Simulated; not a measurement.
## S on an O site in TiO2, calculated

All numbers are calculated (PBEsol, no spin polarisation, no spin-orbit coupling; PAW set soft_2, 420 eV, k-mesh 2×2×2 shifted by half a step), not measured.

The relaxed host crystal (Kohn–Sham gap 2.11 eV):

```cif
data_structure
_symmetry_space_group_name_H-M 'P 1'
_symmetry_Int_Tables_number 1
_cell_length_a 5.4719
_cell_length_b 5.4719
_cell_length_c 5.4719
_cell_angle_alpha 139.713
_cell_angle_beta 139.713
_cell_angle_gamma 58.290
_cell_volume 67.88
loop_
_atom_site_label
_atom_site_type_symbol
_atom_site_fract_x
_atom_site_fract_y
_atom_site_fract_z
_atom_site_occupancy
Ti1 Ti 0.00000 0.00000 0.00000 1
Ti2 Ti 0.75000 0.25000 0.50000 1
O1 O 0.95743 0.45743 0.50000 1
O2 O 0.20743 0.20743 0.00000 1
O3 O 0.54257 0.04257 0.50000 1
O4 O 0.79257 0.79257 0.00000 1
```

Supercell of 30 atoms, rows of the matrix [[0,1,2],[2,0,1],[-1,1,-1]] times the cell vectors; S on an O site at (0.957, 0.457, 0.500) in fractions of the cell above. Atoms are relaxed at the host's cell.

Distances from the S atom (Å), by shell of the perfect crystal:

| shell | perfect crystal | relaxed, charge 0 |
| --- | --- | --- |
| 3 Ti | 1.95 (1.93 to 1.98) | 2.25 (2.22 to 2.31) |
| 2 O | 2.46 | 2.68 |
| 4 O | 2.79 | 2.89 (2.87 to 2.90) |

```json
{"charge": "0", "gap of the cell on the mesh (eV)": "1.41", "carriers": "none in the bands"}
```

On this mesh the host's own supercell has a gap of 2.33 eV.

Formation energy of the neutral defect: 4.66 eV, taking atoms from and to the elements' standard states (no corrections for gases), so it belongs to those chemical potentials alone.

Caveats: semilocal functionals make gaps too small, which shifts levels too; small supercell, so energies and levels can be off by tenths of an eV; the atoms kept the symmetry of the start, so a distorted state could lie lower.

Cost: 4 of the runs behind this (inputs of 6 to 30 atoms) took 2.1 to 49 s of wall time each, on 8 threads of Arm Neoverse V1. Of these: PBEsol single point (30 atoms), 2.1 s; PBEsol cell relaxation (6 atoms), 13 s; PBEsol relaxation (30 atoms), 49 s. Launch command: `dft run input.yaml --threads 8 --pin off --max-ram 16384MiB --backend cpu --events-out ev --progress --plain --runs-dir out`. This isn't a like-for-like benchmark. The machines were shared, and the program was a development build.
